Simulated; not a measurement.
# Co2P (Pnma): the listed cell


Computed with an electronic-structure code (DFT PBE, scalar-relativistic, plane waves, PAW, unless a step's input says otherwise).

1 further run of the same task is left out (it didn't finish).

## Step 1: The system as given

It takes space group Pnma (No. 62, orthorhombic). The conventional cell has a = 5.670 Å, b = 3.520 Å, c = 6.638 Å, α = 90.00°, β = 90.00°, γ = 90.00°. Co (site symmetry m) has 5 P at 2.17 to 2.65 Å as nearest neighbours. Co (site symmetry m) is surrounded by 4 P at 2.19 to 2.28 Å. P (site symmetry m) has 9 Co at 2.17 to 2.65 Å as nearest neighbours.

Structure file:

```
Co P
1.0
     5.67000    0.00000    0.00000
     0.00000    3.52000    0.00000
     0.00000    0.00000    6.63800
Co P
8 4
Direct
  0.03000 0.75000 0.33300
  0.97000 0.25000 0.66700
  0.47000 0.25000 0.83300
  0.53000 0.75000 0.16700
  0.13800 0.75000 0.93000
  0.86200 0.25000 0.07000
  0.36200 0.25000 0.43000
  0.63800 0.75000 0.57000
  0.75000 0.75000 0.90000
  0.25000 0.25000 0.10000
  0.75000 0.25000 0.40000
  0.25000 0.75000 0.60000
```

Starting moments: Co 1.50 μB.

## Step 2: The listed cell

Contents of input.yaml:

```yaml
crystal:
  lattice:
    - [5.67, 0.0, 0.0]
    - [0.0, 3.52, 0.0]
    - [0.0, 0.0, 6.638]
  atoms:
    - { symbol: Co, position: [0.03, 0.75, 0.333], spin: 1.5 }
    - { symbol: Co, position: [0.97, 0.25, 0.667], spin: 1.5 }
    - { symbol: Co, position: [0.47, 0.25, 0.833], spin: 1.5 }
    - { symbol: Co, position: [0.53, 0.75, 0.167], spin: 1.5 }
    - { symbol: Co, position: [0.138, 0.75, 0.93], spin: 1.5 }
    - { symbol: Co, position: [0.862, 0.25, 0.07], spin: 1.5 }
    - { symbol: Co, position: [0.362, 0.25, 0.43], spin: 1.5 }
    - { symbol: Co, position: [0.638, 0.75, 0.57], spin: 1.5 }
    - { symbol: P, position: [0.75, 0.75, 0.9] }
    - { symbol: P, position: [0.25, 0.25, 0.1] }
    - { symbol: P, position: [0.75, 0.25, 0.4] }
    - { symbol: P, position: [0.25, 0.75, 0.6] }
basis:
  ecutwfc: 420
  ecutrho_ratio: 4
kpoints:
  mp_grid: { grid: [6, 10, 6] }
hamiltonian:
  xc: pbe
scf:
  occupations: { method: gaussian, width: 0.05 }
output:
  forces: true
  stress: true
  eigenvalues: true
  populations: true
magnetization:
  spin_polarized: true
relax:
  f_tol: 0.01
  max_steps: 40
  cell: { stress_tol: 0.1, fix: [volume] }
```

Started as:

```
$ dft run input.yaml --threads 4 --pin off --max-ram 10240MiB --backend cpu --events-out ev --progress --plain --runs-dir out
```

The program printed:

```text
Warning: RAYON_NUM_THREADS=4 ignored (pool sized by the plan → 4); use --threads N
Engine: dft, aarch64-unknown-linux-gnu
Pseudopotentials: kind: paw
Pseudopotential: Co, paw, valence charge 17, recommended cutoff 420 eV (normal), Co.paw
Pseudopotential: P, paw, valence charge 5, recommended cutoff 420 eV (normal), P.paw
Functional definition: PBE
  parameter kappa = 0.804
  parameter beta = 0.06672455060314922
  exchange = pbe_x(kappa = kappa, mu = beta*pi^2/3)
  correlation = pbe_c(beta = beta)
Crystal: 12 atoms, lattice volume = 132.484 Å³
Basis set: ecut = 420 eV, 2563 PW (Γ), exchange–correlation on 80×48×90 points (8 copies of the dense FFT grid, shifted against one another)
Bands: 101, of which v1, the nominal top of the filled ones, is band 78 counted from 1 (77 counted from 0)
Symmetry: 8 space group operations
Space group: Pnma (ITA 62), of the structure as read, at distance tolerance 5.1e-5 Å
Magnetic group: BNS 62.441 (UNI 539), of the structure as read, at distance tolerance 5.1e-5 Å
k-points: 96 of 360
Non-local potential: Co, projectors of the file, l = 0: 3, l = 1: 2, l = 2: 3, l = 3: 1
Non-local potential: P, projectors of the file, l = 0: 2, l = 1: 2, l = 2: 2
PAW form: soft (Blöchl's): semilocal exchange-correlation on the pseudo side does not see the compensation charge
PAW one-centre angular grid: Co, 590 points (default); XC on 64 Gauss nodes
PAW one-centre angular grid: P, 110 points (default); XC on 64 Gauss nodes
Initial density: superposition of atomic densities (chi_scale 0.1, normalization cell)
Starting moments: Σ|m| = 12 μB on 8 of 12 sites
Initial wavefunctions: pseudopotential atomic-orbital guess
Functional: x = pbe(κ = 0.804, μ = 0.2195149727645171), c = pbe(β = 0.06672455060314922)
SCF iter   1: F=—  HF=-44026.098890 eV  |F-HF|=—  |Δ(HF+E_count)|=         —  Δρ=5.28e-2 (↑5.28e-2 ↓4.84e-2)  dr2=6.79e0  dr2_m=5.94e-1  M=9.768 μB ∫|m|=10.759 μB  β_m=0.30  ethr=3.10e-3  ⟨swp⟩=5.8  Hψ=70818  notcnv=0  defer=38
Mixer restart at iter 1: flushing history
preconditioner: auto → Kerker (q_TF=auto, 2.804 Å⁻¹)  [metal: Δε(μ)=0.001 eV  Ē_g=7.762 eV  σ=0.050 eV  W_gap=0.01  n_scr=42 (ndim 8)  ℏωp=30.9 eV  f_vac=0.000  D(μ)=18.44/eV (n_scr^D=278)]
spin=Collinear: Kerker preconditioning applied to the charge; magnetization (m = ρ↑ − ρ↓) channel mixes plain (no charge-response kernel on spin).
SCF iter   2: F=—  HF=-44025.530470 eV  |F-HF|=—  |Δ(HF+E_count)|=   5.68e-1  Δρ=2.78e-2 (↑2.06e-2 ↓2.78e-2)  dr2=9.52e-1  dr2_m=4.70e-1  M=9.125 μB ∫|m|=10.242 μB  β_m=0.34  ethr=3.10e-3  ⟨swp⟩=2.2  Hψ=29504  notcnv=0  defer=2419
SCF iter   3: F=—  HF=-44029.857519 eV  |F-HF|=—  |Δ(HF+E_count)|=    4.33e0  Δρ=3.24e-2 (↑1.69e-2 ↓3.24e-2)  dr2=1.01e0  dr2_m=5.64e-1  M=8.381 μB ∫|m|=9.602 μB  β_m=0.42  ethr=6.10e-4  ⟨swp⟩=2.0  Hψ=21166  notcnv=0  defer=2420
SCF iter   4: F=—  HF=-44033.847687 eV  |F-HF|=—  |Δ(HF+E_count)|=    3.99e0  Δρ=3.67e-2 (↑1.52e-2 ↓3.67e-2)  dr2=1.10e0  dr2_m=7.08e-1  M=7.267 μB ∫|m|=8.586 μB  β_m=0.20  ethr=6.10e-4  ⟨swp⟩=2.1  Hψ=26309  notcnv=0  defer=2421
SCF iter   5: F=—  HF=-44034.355296 eV  |F-HF|=—  |Δ(HF+E_count)|=   5.08e-1  Δρ=2.39e-2 (↑2.39e-2 ↓2.20e-2)  dr2=3.12e-1  dr2_m=5.46e-1  M=6.861 μB ∫|m|=8.114 μB  β_m=0.27  ethr=6.10e-4  ⟨swp⟩=2.1  Hψ=27082  notcnv=0  defer=2474
SCF iter   6: F=—  HF=-44035.666596 eV  |F-HF|=—  |Δ(HF+E_count)|=    1.31e0  Δρ=2.34e-2 (↑2.34e-2 ↓1.57e-2)  dr2=1.91e-1  dr2_m=4.13e-1  M=5.692 μB ∫|m|=6.882 μB  β_m=0.39  ethr=2.00e-4  ⟨swp⟩=2.1  Hψ=29144  notcnv=0  defer=2474
SCF iter   7: F=—  HF=-44036.599229 eV  |F-HF|=—  |Δ(HF+E_count)|=         —  Δρ=1.84e-2 (↑1.68e-2 ↓1.84e-2)  dr2=7.13e-2  dr2_m=3.51e-1  M=3.346 μB ∫|m|=3.966 μB  β_m=0.90  ethr=1.22e-4  ⟨swp⟩=2.0  Hψ=30703  notcnv=0  defer=2477
Mixer restart at iter 7: flushing history
SCF iter   8: F=—  HF=-44037.551274 eV  |F-HF|=—  |Δ(HF+E_count)|=   9.52e-1  Δρ=1.90e-2 (↑5.30e-3 ↓1.90e-2)  dr2=4.97e-1  dr2_m=9.23e-2  M=2.965 μB ∫|m|=3.504 μB  β_m=0.95  ethr=4.57e-5  ⟨swp⟩=2.0  Hψ=33540  notcnv=0  defer=2475
SCF iter   9: F=—  HF=-44037.712492 eV  |F-HF|=—  |Δ(HF+E_count)|=   1.61e-1  Δρ=1.13e-2 (↑1.13e-2 ↓4.93e-3)  dr2=8.33e-2  dr2_m=3.37e-2  M=2.820 μB ∫|m|=3.301 μB  β_m=0.94  ethr=4.57e-5  ⟨swp⟩=2.9  Hψ=38284  notcnv=0  defer=2475
SCF iter  10: F=—  HF=-44037.660792 eV  |F-HF|=—  |Δ(HF+E_count)|=   5.17e-2  Δρ=4.78e-3 (↑2.70e-3 ↓4.78e-3)  dr2=3.48e-2  dr2_m=4.69e-3  M=2.660 μB ∫|m|=3.088 μB  β_m=0.83  ethr=4.57e-5  ⟨swp⟩=2.2  Hψ=38499  notcnv=0  defer=2482
SCF iter  11: F=—  HF=-44037.645837 eV  |F-HF|=—  |Δ(HF+E_count)|=   1.50e-2  Δρ=3.47e-3 (↑3.44e-3 ↓3.47e-3)  dr2=4.30e-2  dr2_m=1.10e-3  M=2.632 μB ∫|m|=3.044 μB  β_m=0.91  ethr=2.23e-5  ⟨swp⟩=2.0  Hψ=36302  notcnv=0  defer=2482
SCF iter  12: F=—  HF=-44037.656872 eV  |F-HF|=—  |Δ(HF+E_count)|=   1.10e-2  Δρ=4.70e-3 (↑4.70e-3 ↓4.23e-3)  dr2=6.84e-2  dr2_m=1.26e-4  M=2.630 μB ∫|m|=3.035 μB  β_m=0.81  ethr=2.23e-5  ⟨swp⟩=2.0  Hψ=27126  notcnv=0  defer=2482
SCF iter  13: F=—  HF=-44037.643867 eV  |F-HF|=—  |Δ(HF+E_count)|=   1.30e-2  Δρ=1.37e-3 (↑1.37e-3 ↓9.63e-4)  dr2=4.83e-3  dr2_m=6.06e-5  M=2.614 μB ∫|m|=3.019 μB  β_m=0.90  ethr=2.23e-5  ⟨swp⟩=2.0  Hψ=27459  notcnv=0  defer=2482
SCF iter  14: F=—  HF=-44037.642971 eV  |F-HF|=—  |Δ(HF+E_count)|=   8.96e-4  Δρ=4.23e-4 (↑4.23e-4 ↓3.65e-4)  dr2=5.68e-4  dr2_m=3.06e-6  M=2.601 μB ∫|m|=3.004 μB  β_m=0.95  ethr=3.10e-6  ⟨swp⟩=1.6  Hψ=23423  notcnv=0  defer=2482
SCF iter  15: F=—  HF=-44037.642924 eV  |F-HF|=—  |Δ(HF+E_count)|=   4.76e-5  Δρ=1.67e-4 (↑1.67e-4 ↓7.02e-5)  dr2=4.46e-5  dr2_m=6.71e-6  M=2.595 μB ∫|m|=2.997 μB  β_m=0.98  ethr=3.64e-7  ⟨swp⟩=2.2  Hψ=25474  notcnv=0  defer=2482
SCF iter  16: F=—  HF=-44037.642912 eV  |F-HF|=—  |Δ(HF+E_count)|=   1.22e-5  Δρ=7.10e-5 (↑6.73e-5 ↓7.10e-5)  dr2=1.99e-5  dr2_m=6.69e-8  M=2.589 μB ∫|m|=2.989 μB  β_m=0.99  ethr=2.86e-8  ⟨swp⟩=2.1  Hψ=26864  notcnv=0  defer=2482
SCF iter  17: F=—  HF=-44037.642911 eV  |F-HF|=—  |Δ(HF+E_count)|=   7.03e-7  Δρ=2.70e-5 (↑2.70e-5 ↓7.54e-6)  dr2=1.08e-6  dr2_m=1.82e-7  M=2.589 μB ∫|m|=2.989 μB  β_m=0.96  ethr=1.27e-8  ⟨swp⟩=1.9  Hψ=21193  notcnv=0  defer=2482
SCF iter  18: F=—  HF=-44037.642911 eV  |F-HF|=—  |Δ(HF+E_count)|=   1.39e-7  Δρ=1.33e-5 (↑6.99e-6 ↓1.33e-5)  dr2=2.88e-7  dr2_m=2.59e-8  M=2.588 μB ∫|m|=2.988 μB  β_m=0.98  ethr=6.90e-10  ⟨swp⟩=2.2  Hψ=26870  notcnv=0  defer=2482
SCF iter  19: F=—  HF=-44037.642911 eV  |F-HF|=—  |Δ(HF+E_count)|=   3.86e-8  Δρ=4.77e-6 (↑4.77e-6 ↓3.81e-6)  dr2=4.30e-8  dr2_m=6.02e-9  M=2.588 μB ∫|m|=2.988 μB  β_m=0.81  ethr=1.85e-10  ⟨swp⟩=2.0  Hψ=23330  notcnv=0  defer=2482
SCF iter  20: F=-44037.642911 eV  HF=-44037.642911 eV  |F-HF|=7.06e-9  |Δ(HF+E_count)|=   6.69e-9  Δρ=1.46e-6 (↑1.41e-6 ↓1.46e-6)  dr2=7.59e-9  dr2_m=2.66e-11  M=2.588 μB ∫|m|=2.988 μB  ethr=2.75e-11  ⟨swp⟩=7.9  Hψ=84971  notcnv=0
SCF 1 converged in 20 iterations: F = -44037.642911 eV  dr2 = 7.59e-9
relax step   1: F+E_penalty+E_count = -44037.64291085 eV  Δ(F+E_penalty+E_count) = +0.000e0 eV  max|allowed force component| = 1.574e0 eV/Å  Δτ_max = 0.0000 Å  P = -5.198 GPa  Ω = 132.484 Å³  fix = [volume]  reactions: volume -5.198 GPa  (20 SCF iters, dr2 threshold 1.00e-7 eV, accepted)
[... from here on, the SCF cycles and remarks between the steps are left out ...]
relax step   2: F+E_penalty+E_count = -44037.86956591 eV  Δ(F+E_penalty+E_count) = -2.267e-1 eV  max|allowed force component| = 1.086e0 eV/Å  Δτ_max = 0.0423 Å  P = -6.264 GPa  Ω = 132.484 Å³  energy of the carried Pulay correction = +3.156e-17 eV  fix = [volume]  reactions: volume -6.264 GPa  (9 SCF iters, dr2 threshold 1.20e-6 eV, accepted)
relax step   3: F+E_penalty+E_count = -44038.04877729 eV  Δ(F+E_penalty+E_count) = -1.792e-1 eV  max|allowed force component| = 1.136e-1 eV/Å  Δτ_max = 0.0887 Å  P = -7.474 GPa  Ω = 132.484 Å³  fix = [volume]  reactions: volume -7.474 GPa  (14 SCF iters, dr2 threshold 1.20e-6 eV, accepted)
relax step   4: F+E_penalty+E_count = -44038.05274831 eV  Δ(F+E_penalty+E_count) = -3.971e-3 eV  max|allowed force component| = 3.637e-2 eV/Å  Δτ_max = 0.0098 Å  P = -7.565 GPa  Ω = 132.484 Å³  energy of the carried Pulay correction = +9.467e-17 eV  fix = [volume]  reactions: volume -7.565 GPa  (11 SCF iters, dr2 threshold 1.20e-6 eV, accepted)
relax step   5: F+E_penalty+E_count = -44038.05351675 eV  Δ(F+E_penalty+E_count) = -7.684e-4 eV  max|allowed force component| = 1.097e-2 eV/Å  Δτ_max = 0.0051 Å  P = -7.570 GPa  Ω = 132.484 Å³  energy of the carried Pulay correction = +3.156e-17 eV  fix = [volume]  reactions: volume -7.570 GPa  (9 SCF iters, dr2 threshold 2.72e-7 eV, accepted)
relax step   6: F+E_penalty+E_count = -44038.05357335 eV  Δ(F+E_penalty+E_count) = -5.659e-5 eV  max|allowed force component| = 1.333e-3 eV/Å  Δτ_max = 0.0013 Å  P = -7.587 GPa  Ω = 132.484 Å³  energy of the carried Pulay correction = +6.311e-17 eV  fix = [volume]  reactions: volume -7.587 GPa  (11 SCF iters, dr2 threshold 7.52e-9 eV, accepted)
relax step   7: F+E_penalty+E_count = -44038.05359542 eV  Δ(F+E_penalty+E_count) = -2.208e-5 eV  max|allowed force component| = 1.322e-3 eV/Å  Δτ_max = 0.0000 Å  P = -7.586 GPa  Ω = 132.484 Å³  fix = [volume]  reactions: volume -7.586 GPa  stress off target by 1.69e-2 GPa on what of the cell is left free  SCF on the basis re-selected at this cell (its energy is not comparable with the rows above)  (9 SCF iters)
basis re-selected at this cell: Δ(F+E_penalty+E_count) = -2.208e-5 eV, ΔP = +0.001 GPa vs the last step (what re-selecting the basis moved, of the pressure what is left beyond the Pulay correction that the steps carried, after the strain that the cell walked since its last selection, with what the two solves' SCF thresholds leave and, on support functions, any second-order correction that the steps lacked; it is no measure of the basis error at this ecutwfc). This SCF's stress stands 1.69e-2 GPa from its target on what of the cell is left free (relax.cell.stress_tol is 1.00e-1 GPa) and its largest allowed force component is 1.32e-3 eV/Å (relax.f_tol is 1.00e-2 eV/Å): within both
an SCF from ferrimagnetic starting moments (-1.50, -1.50, 1.50, 1.50, 1.50, 1.50, 1.50, 1.50, 0.00, 0.00, 0.00, 0.00 Bohr magnetons, atom by atom) was not made, so that it is not known whether that order lies lower: the deck asks for what bars it, or types moments that do (magnetization.spin_polarized, in the input reference, names some of the keys), or the run goes by scf.lower_state_search: light, the default, which as a rule tries one only behind a close that has lost an order of both signs, or on which an open d or half-filled 4f shell of a PAW file has lost a moment that was set nearer to Hund's than to what is left; or, under a Hubbard U, one that names an f shell that the input leaves bare beside given moments, or a larger moment for a shell of low spin that is given one. standard, with a start from the atoms, tries one behind each close (in a relaxation, ahead of its steps or at their end). To set out from that order, type those moments (crystal.atoms[].spin; where shells were raised to Hund's moment, beside crystal.symmetry.detect: false) under scf.lower_state_search: light. The bands of the close that named these starting moments, or of the one ahead of a search that led to it (under cold or Methfessel-Paxton smearing those of the Gaussian ahead of it) read a cost of +15.52 meV for the turn to them, carried on from a small turn (+15.52 by the pairs of d shells alone)
SCF converged after 9 iterations
Magnetization: 2.4951 μB (79.2476 up, 76.7524 down)
Absolute magnetization: 2.8902 μB (∫|ρ↑−ρ↓|, with the PAW one-centre terms)
Spin contamination: 0.0278 ħ² per cell (⟨S²⟩ above its minimum at these occupations)
Per-site moments (μB) at R_I (Å): [(0.409197858558405, 0.9326788067779977), (0.4091978585584053, 0.932678806777997), (0.40919785855840496, 0.9326788067779981), (0.40919785855840496, 0.9326788067779977), (0.2516528222823708, 0.8941853175578867), (0.2516528222823712, 0.8941853175578862), (0.251652822282371, 0.8941853175578857), (0.25165282228237085, 0.8941853175578861), (-0.012310135859352865, 0.8941853175578861), (-0.012310135859352736, 0.8941853175578857), (-0.012310135859352814, 0.8941853175578862), (-0.012310135859352665, 0.8941853175578867)]
Free energy (F): -44038.053595 eV
Harris-Foulkes:  -44038.053595 eV  (|F-HF|=2.18e-10)
Internal energy: -44038.034046 eV  (E = F + TS)
E sigma→0 (E₀):  -44038.043821 eV
Entropy (-TS):   -0.019550 eV (-1.629 meV/atom)
Fermi energy:    17.337952 eV
--- Per-component energies (eV) ---
  E_band       = -1923.847754
  E_kinetic    = 3940.303218
  E_local      = -25918.184775  (includes V_loc(G=0)·N_el)
  E_nonlocal   = 3792.136728
  E_hartree    = 11065.569849
  E_xc         = -1526.760018
  E_vxc        = -1896.968914  (∫ρ·V_xc dr)
  E_paw        = -14416.775902  (= ΣΔE_a)
  E_vpaw       = -3972.274361  (= ΣTr[D̂ρ^β])
  E_aug_tail   = 0.000646  (compensation charges beyond the density's cutoff)
  E_ewald      = -20974.323792
  E_smearing   = -0.019550  (= −TS)
  E_closure    = 0.000000  (closes the sum)
  Σ components = -44038.053595   (vs F -44038.053595, Δ=0.00e0)
--- Forces (eV/Å), atoms counted from 1 ---
  atom   1  Co     0.00096033    -0.00000000     0.00058245
  atom   2  Co    -0.00096033     0.00000000    -0.00058245
  atom   3  Co    -0.00096033     0.00000000     0.00058245
  atom   4  Co     0.00096033     0.00000000    -0.00058245
  atom   5  Co     0.00096333    -0.00000000    -0.00053026
  atom   6  Co    -0.00096333     0.00000000     0.00053026
  atom   7  Co    -0.00096333    -0.00000000    -0.00053026
  atom   8  Co     0.00096333     0.00000000     0.00053026
  atom   9  P      0.00132205     0.00000000     0.00047762
  atom  10  P     -0.00132205    -0.00000000    -0.00047762
  atom  11  P     -0.00132205    -0.00000000     0.00047762
  atom  12  P      0.00132205     0.00000000    -0.00047762
  max |Σ_I F_I| component: 1.73e-17 eV/Å
--- Stress (GPa, compression-positive) ---
       -7.603068       0.000000       0.000000
        0.000000      -7.575287      -0.000000
        0.000000      -0.000000      -7.580020
  P = ⅓ Tr σ = -7.5861 GPa (-75.861 kbar)
--- Band table (eV; the first three rows and the last of 192) ---
  k-point 0 ↑: bands = ["-77.7206", "-77.7199", "-77.7058", "-77.7057", "-77.5785", "-77.5783", "-77.5759", "-77.5750", "-41.1301", "-41.1239", "-41.1109", "-41.1105", "-41.0328", "-41.0255", "-41.0224", "-41.0103", "-41.0097", "-41.0002", "-40.9938", "-40.9697", "-40.9677", "-40.9635", "-40.9539", "-40.9405", "-40.8546", "-40.8491", "-40.8417", "-40.8361", "-40.8295", "-40.8291", "-40.8264", "-40.8218", "3.2428", "5.3466", "5.4132", "5.6598", "9.6687", "10.2174", "10.8820", "11.4082", "11.9869", "12.5035", "12.5687", "12.6002", "12.6987", "13.0259", "13.1451", "13.4991", "13.7849", "14.1612", "14.2141", "14.5109", "14.6283", "14.6399", "14.7572", "14.8481", "15.1100", "15.2085", "15.2323", "15.2648", "15.3463", "15.4919", "15.7038", "15.7668", "15.8423", "15.8552", "15.8628", "16.1499", "16.1875", "16.2191", "16.5719", "16.6023", "16.6312", "16.6758", "16.7063", "16.7506", "16.8671", "16.8881", "17.0323", "17.3666", "17.5361", "17.8227", "19.1852", "20.1570", "20.1691", "20.5042", "20.6995", "20.8775", "21.1022", "21.4840", "22.3354", "22.6851", "23.3227", "23.5658", "24.1198", "24.1872", "24.7058", "24.7700", "24.7781", "25.0467", "26.5735"]
[... 3 lines left out ...]
--- Relaxed structure (6 steps of the walk, 6 accepted, 1 SCFs on fresh bases) ---
  F+E_penalty+E_count = -44038.05359542 eV   max|allowed force component| = 1.322e-3 eV/Å   (the final SCF, on the basis selected at the relaxed cell)
  cell:  # Å, volume = 132.4839 Å³
    - [5.636007004654916, -4.016401862298354e-35, -6.426268445049815e-33]
    - [-2.4934276111622937e-35, 3.5449703917424897, 1.0643819115149042e-33]
    - [-7.523380941488656e-33, 2.0072065706352086e-33, 6.630997039604504]
  atoms:
    - { symbol: Co, position: [0.03126459025946614, 0.7500000000000002, 0.33606952321008704] }
    - { symbol: Co, position: [0.9687354097405336, 0.25000000000000006, 0.663930476789913] }
    - { symbol: Co, position: [0.4687354097405339, 0.25000000000000006, 0.836069523210087] }
    - { symbol: Co, position: [0.5312645902594662, 0.7500000000000002, 0.1639304767899129] }
    - { symbol: Co, position: [0.14205729130212952, 0.7500000000000002, 0.9332497543135996] }
    - { symbol: Co, position: [0.8579427086978706, 0.25000000000000006, 0.06675024568640063] }
    - { symbol: Co, position: [0.3579427086978706, 0.25000000000000006, 0.4332497543135994] }
    - { symbol: Co, position: [0.6420572913021295, 0.7500000000000002, 0.5667502456864006] }
    - { symbol: P, position: [0.7529950108886023, 0.7500000000000002, 0.8797639588862556] }
    - { symbol: P, position: [0.2470049891113977, 0.25000000000000006, 0.1202360411137444] }
    - { symbol: P, position: [0.7470049891113978, 0.25000000000000006, 0.37976395888625575] }
    - { symbol: P, position: [0.2529950108886024, 0.7500000000000002, 0.6202360411137443] }
--- Löwdin populations: 12 sites ---
  site symbol       q [e]    m [muB]
     0     Co     16.6149     0.4071
     1     Co     16.6149     0.4071
     2     Co     16.6149     0.4071
     3     Co     16.6149     0.4071
     4     Co     16.6832     0.2527
     5     Co     16.6832     0.2527
     6     Co     16.6832     0.2527
     7     Co     16.6832     0.2527
     8      P      5.1582    -0.0142
     9      P      5.1582    -0.0142
    10      P      5.1582    -0.0142
    11      P      5.1582    -0.0142
  spilling = 0.013941 (of n_electrons = 156.000000)
```

Run time: 6.9 min. Hardware: 4 threads of Arm Neoverse V2, shared host; peak memory 2 GiB.

Step by step:

```csv
step,energy from step 1 (meV/atom),largest force component (eV/Å),pressure (GPa),volume (Å³/atom)
1,0.0,1.574,-5.20,11.040
2,-18.9,1.086,-6.26,11.040
3,-33.8,0.114,-7.47,11.040
4,-34.2,0.036,-7.57,11.040
5,-34.2,0.011,-7.57,11.040
6,-34.2,0.001,-7.59,11.040
7,-34.2,0.001,-7.59,11.040
```

Step 1 is the start. Step 7 repeats the geometry before it on a plane-wave basis chosen anew for the final cell, which leaves the energy as it was.

Result: volume 11.040 Å³/atom, pressure -7.59 GPa, metallic, moments in the atoms' spheres Co 0.41, 0.25 μB.

## Step 3: Outcome

```
              quantity                                                                      value
                volume                                                             11.040 Å³/atom
              pressure                                                                  -7.59 GPa
     conventional cell  a = 5.636 Å, b = 3.545 Å, c = 6.631 Å, α = 90.00°, β = 90.00°, γ = 90.00°
       gap on the mesh                                                               none (metal)
moments in the spheres                                                           Co 0.41, 0.25 μB
```

Only the order of the starting moments is followed; others weren't tried in this session.
